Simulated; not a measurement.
SnSb (Stistaite):

```xyz
2
Lattice="2.1534 1.2433 3.5737 -2.1534 1.2433 3.5737 0.0000 -2.4865 3.5737" Properties=species:S:1:pos:R:3 pbc="T T T"
Sb    0.0000    0.0000    5.3606
Sn    0.0000    0.0000    0.0000
```

| Property | Result |
| --- | --- |
| Program | unnamed code |
| Task | relaxation of cell and atoms |
| Functional | PBEsol |
| Dispersion | D4 |
| Potentials or basis | all-electron LAPW, scalar-relativistic |
| Basis error allowed | 0.001 eV/atom |
| k mesh | 8 × 8 × 8 |
| Occupations | fermi-dirac, width 0.05 eV |
| Spin | no spin polarisation |

At the start: volume 28.70 Å³/atom.

Q: Where does the relaxation end?

A: Over 5 steps the energy falls by 10.5 meV/atom and the volume is 27.50 Å³/atom (-4.2 %); space group Fm-3m (No. 225, to 0.05 Å).

The path:
| step | energy change (eV) | largest force (eV/Å) | volume (Å³) |
| --- | --- | --- | --- |
| 1 | 0.0000 | 0.0000 | 57.41 |
| 2 | -0.0127 | 0.0000 | 53.52 |
| 3 | -0.0209 | 0.0000 | 55.13 |
| 4 | -0.0209 | 0.0000 | 55.00 |
| 5 | -0.0209 | 0.0000 | 55.00 |

Final structure:
```yaml
crystal:
  lattice:
    - [2.13430, 1.23224, 3.48527]
    - [-2.13430, 1.23224, 3.48527]
    - [0.00000, -2.46448, 3.48527]
  atoms:
    - { symbol: Sb, position: [0.50000, 0.50000, 0.50000] }
    - { symbol: Sn, position: [0.00000, 0.00000, 0.00000] }
```

Timing: the PBEsol+D4 cell relaxation behind this (2 atoms in its input) needed 56 s of wall time on one thread of Intel Xeon Platinum 8488C (Sapphire Rapids), with a peak memory of 0.47 GiB. Launch command: `dft run input.yaml --threads 1 --pin off --max-ram 3072MiB --backend cpu --events-out ev --progress --plain --runs-dir out`. The host was shared, and the program was a development build.
